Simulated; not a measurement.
# AgB2: enthalpy under pressure, worked through

All numbers below come from DFT PBE, scalar-relativistic, plane waves, PAW. (420 eV cutoff, 18×18×10 k-mesh, Gaussian smearing of 0.10 eV, no spin polarisation)

Starting point, cell and atoms relaxed:

```xyz
3
Lattice="3.0224 0.0000 0.0000 -1.5112 2.6174 0.0000 0.0000 0.0000 4.0573" Properties=species:S:1:pos:R:3 pbc="T T T"
Ag    0.0000    0.0000    0.0000
B     0.0000    1.7450    2.0286
B     1.5112    0.8725    2.0286
```

Cell and atoms were relaxed at each target pressure within the start's symmetry (P6/mmm), at zero temperature; other phases can be more stable under pressure. H = E + PV with P the target; E is the free energy at the smearing used, whose derivative the pressure is, per atom and counted from zero pressure. The mesh named is that at zero pressure; some other pressures ran on another.

| P (GPa) | V (Å³/atom) | E − E0 (meV) | H − H0 (meV) |
| --- | --- | --- | --- |
| 0 | 10.699 | 0.0 | 0.0 |
| 3 | 10.483 | 2.0 | 198.3 |
| 8 | 10.173 | 12.4 | 520.4 |
| 15 | 9.805 | 38.4 | 956.4 |
| 30 | 9.203 | 122.0 | 1845.1 |
| 60 | 8.387 | 345.4 | 3486.3 |

Thermodynamics gives dH/dP = V along a relaxed path. Integrate V over P by the trapezoid rule and compare with the computed enthalpies.

With 1 eV/Å³ = 160.22 GPa, each step adds the mean volume times ΔP / 160.22:
```
P (GPa)  ∫V dP (meV) H − H0 (meV) difference (meV)
      3        198.3         198.3               0.1
      8        520.6         520.4               0.3
     15        957.0         956.4               0.6
     30       1846.8        1845.1               1.7
     60       3493.7        3486.3               7.3
```

V(P) curves upward, so the trapezoid rule runs high; integrating a smooth curve through the same points (P as a polynomial of degree 4 in ln V) puts that excess at about 7.6 meV at 60 GPa, against the 7.3 meV found.

At 60 GPa, how much of the enthalpy change is stored energy and how much is the PV term?

E rises by 345 meV/atom and PV is 60 × 8.387 / 160.22 = 3141 meV/atom, so PV makes 90 % of ΔH. So between rival structures at high pressure a small difference in volume can outweigh the difference in energy: 1 % of this volume is worth 31.4 meV/atom at this pressure.

What bulk modulus do the lowest pressures give, and how is the compression shared among the axes?

From the pressures that the runs reached, -3.00 GPa (10.945 Å³) and 3.00 GPa (10.483 Å³), B = −ΔP/Δln V = 6.00 / 0.0432 = 139 GPa, a mean over that range. The linear compressibilities −Δln(length)/ΔP are 1.61 along a, 1.61 along b, 3.96 along c (in TPa⁻¹). With fixed angles they add up to 1/B: 7.19 against 7.19. Softest: c, at 55 % of the volume change per axis.

Run times: 7 of the runs behind this (inputs of 3 atoms) took 28 to 51 s of wall time each (median 32 s), on one thread of Arm Neoverse V1 or Intel Xeon at 2.5 GHz (Skylake/Cascade Lake). Of these: PBE cell relaxation, 48 s. Launch command: `dft run input.yaml --threads 1 --pin off --max-ram 2560MiB --backend cpu --events-out ev --progress --plain --runs-dir out`. The hosts were shared with other jobs. The program was a development build.
